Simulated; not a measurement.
Input of a run:

input.yaml

```yaml
crystal:
  lattice:
    - [5.4109, 0.0, 0.0]
    - [0.0, 3.7488, 0.0]
    - [-1.2294209091, 0.0, 9.3636349901]
  atoms:
    - { symbol: Zr, position: [0.715, 0.75, 0.344] }
    - { symbol: Zr, position: [0.285, 0.25, 0.656] }
    - { symbol: Se, position: [0.112, 0.75, 0.831] }
    - { symbol: Se, position: [0.888, 0.25, 0.169] }
    - { symbol: Se, position: [0.544, 0.75, 0.826] }
    - { symbol: Se, position: [0.456, 0.25, 0.174] }
    - { symbol: Se, position: [0.238, 0.75, 0.446] }
    - { symbol: Se, position: [0.762, 0.25, 0.554] }
hamiltonian:
  xc: pbesol
  pseudopotentials: { kind: paw }
  hubbard: { sites: [{ species: Zr, l: d, u_eff: 3.0 }] }
kpoints:
  mp_grid: { grid: [5, 7, 3] }
  band_path:
    path:
      - [[0.0, 0.0, 0.0], [0.0, 0.0, 0.5], [-0.4706835367, 0.0, 0.6069449041], [-0.5, 0.0, 0.5], [-0.5, 0.5, 0.5], [-0.5293164633, 0.5, 0.3930550959], [-0.5, 0.5, 0.0], [-0.5, 0.0, 0.0], [-0.5293164633, 0.0, 0.3930550959]]
      - [[-0.4706835367, 0.5, 0.6069449041], [0.0, 0.5, 0.5], [0.0, 0.5, 0.0]]
      - [[0.0, 0.0, 0.5], [0.0, 0.5, 0.5]]
    npoints: 10
scf:
  occupations: { method: fermi_dirac, width: 0.05 }
  n_extra_bands: 20
output:
  forces: true
  stress: true
  eigenvalues: true
  fatbands: false
```

Potentials or basis: built-in PAW.

Command:

```sh
$ dft run input.yaml --threads 4 --pin off --max-ram 11264MiB --backend cpu --events-out ev --progress --plain --runs-dir out
```

Q: What does it give for the pressure?

A: 1.3 GPa.

Q: Estimate the largest force.

A: 0.368 eV/Å.

Q: Predict the band gap on the k mesh.

A: 0.66 eV, indirect (least direct gap 0.92 eV).

Eigenvalues of the final occupation matrices:
| site | spin | trace | eigenvalues |
| --- | --- | --- | --- |
| site 1 | 1 | 1.36 | 0.16 0.26 0.29 0.32 0.34 |
| site 2 | 1 | 1.36 | 0.16 0.26 0.29 0.32 0.34 |

Caveat: the k mesh misses the band edges, so the gap on the mesh is wider than the one along the path; this functional lacks dispersion, which binds the layers, so the pressure and a relaxed spacing across them are unreliable; the PAW data sets come from PBE, with cores solved anew for the run's functional, which leaves a small shift of forces and pressure.

Timing: the PBEsol+U band structure behind this (8 atoms in its input) took 26 s (wall time) on 4 threads of Arm Neoverse V1, with a peak memory of 1.7 GiB. The host was shared with other jobs. The program was a development build.
